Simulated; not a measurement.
MoSe2 (R3m) from a database structure, relaxed with r2SCAN+rVV10. Space group R3m (No. 160), trigonal; conventional cell a = 3.308 Å, c = 19.599 Å, 20.64 Å³ an atom. Mo has 6 Se at 2.53 Å; Se has 3 Mo at 2.53 Å.

The axes x, y and z are those of this cell:
```yaml
crystal:
  lattice:
    - [1.65416, 0.95503, 6.53316]
    - [-1.65416, 0.95503, 6.53316]
    - [0.00000, -1.91005, 6.53316]
  atoms:
    - { symbol: Mo, position: [0.66680, 0.66680, 0.66680] }
    - { symbol: Se, position: [0.41792, 0.41792, 0.41792] }
    - { symbol: Se, position: [0.24895, 0.24895, 0.24895] }
```

Unstrained: With PBE the valence top lies at T and the conduction bottom at Γ–S₀ (0.55 of the way from Γ), 0.904 eV higher; the smallest vertical gap, at k = (-0.163, 0.163, -1/2), is 1.460 eV. The r2SCAN gap is indirect, 1.020 eV (T to Γ–S₀ (0.55 of the way from Γ)), below the direct gap of 1.553 eV at k = (-0.163, 0.163, -1/2). With HSE06 the valence top lies at T and the conduction bottom at Γ–S₀ (0.55 of the way from Γ), 1.408 eV higher; the smallest vertical gap, at k = (1/6, -1/2, -1/6), is 1.896 eV. Meshes: PBE 10×10×10, r2SCAN 10×10×10, HSE06 6×6×6. Strains are changes of length per length, and xy shears are angles. After each strain the atoms were relaxed again with r2SCAN+rVV10 within the symmetry that the strain leaves, so tilts or polar shifts that break it weren't tested; points keep the names that they have in the unstrained zone. Spin-unpolarised throughout; all numbers are computed.

Question: Apply uniaxial +5.17 % along z, other directions held. How far does the gap move, against the unstrained cell?

Answer: PBE: the gap goes from 0.904 to 1.130 eV (+0.226 eV); the edges go from T → Γ–S₀ (0.55) to T → Γ–S₀ (0.54). r2SCAN: the gap goes from 1.020 to 1.248 eV (+0.228 eV); the edges go from T → Γ–S₀ (0.55) to T → Γ–S₀ (0.54). HSE06: the gap goes from 1.408 to 1.665 eV (+0.257 eV); the edges go from T → Γ–S₀ (0.55) to T → Γ–S₀ (0.54).

Question: Estimate what isotropic +3.98 % on every length does to the gap.

Answer: PBE: the gap goes from 0.904 to 0.554 eV (-0.350 eV); the edges go from T → Γ–S₀ (0.55) to T → (1/6, 1/2, -1/6). r2SCAN: the gap goes from 1.020 to 0.605 eV (-0.415 eV); the edges go from T → Γ–S₀ (0.55) to T → (1/6, 1/2, -1/6). HSE06: the gap goes from 1.408 to 0.940 eV (-0.468 eV); the edges go from T → Γ–S₀ (0.55) to T → (1/6, 1/2, -1/6).

Question: Estimate what xy shear, engineering strain (angle) -2.97 % does to the gap.

Answer: PBE: the gap goes from 0.904 to 0.898 eV (-0.006 eV); the edges go from T → Γ–S₀ (0.55) to T → (0.190, 0, -0.185). r2SCAN: the gap goes from 1.020 to 1.012 eV (-0.008 eV); the edges go from T → Γ–S₀ (0.55) to T → (0.190, 0, -0.185). HSE06: the gap goes from 1.408 to 1.402 eV (-0.006 eV); the edges go from T → Γ–S₀ (0.55) to T → (0.190, 0, -0.185).

Question: For epitaxial -4.98 % in the xy plane, how far does the free direction move, and what happens to the gap?

Answer: The normal strain at zero normal stress is +3.35 %, 0.67 of the in-plane strain with the sign turned. PBE: the gap goes from 0.904 to 0.993 eV (+0.089 eV); the edges go from T → Γ–S₀ (0.55) to (0.154, 0.484, -0.188) → Γ–S₀ (0.55). r2SCAN: the gap goes from 1.020 to 1.148 eV (+0.128 eV); the edges go from T → Γ–S₀ (0.55) to (0.154, 0.484, -0.188) → Γ–S₀ (0.55). HSE06: the gap goes from 1.408 to 1.502 eV (+0.094 eV); the edges go from T → Γ–S₀ (0.55) to (0.154, 0.484, -0.188) → Γ–S₀ (0.55).

The runs are scalar-relativistic, without spin-orbit coupling.

Where an edge lies off the special points, it is a point of the mesh or the k point where a search put PBE's edge or least direct gap, reused for the other functionals, whose own edges may lie a little apart.

Coordinates of k points refer to the reciprocal vectors of the primitive cell of the runs.

Wall-clock times with 3 atoms in the input: PBE single point (5 runs), 6 to 32 s each; r2SCAN single point (5 runs), 16 to 69 s each; HSE06 single point (5 runs), 3.6 to 7.5 min each. They ran on 4 threads of Intel Xeon at 2.5 GHz (Skylake/Cascade Lake). Launch command: `dft run input.yaml --threads 4 --pin off --max-ram 4608MiB --backend cpu --events-out ev --progress --plain --runs-dir out`. Each time covers all that its run computed. The hosts were shared with other jobs. The program was a development build.
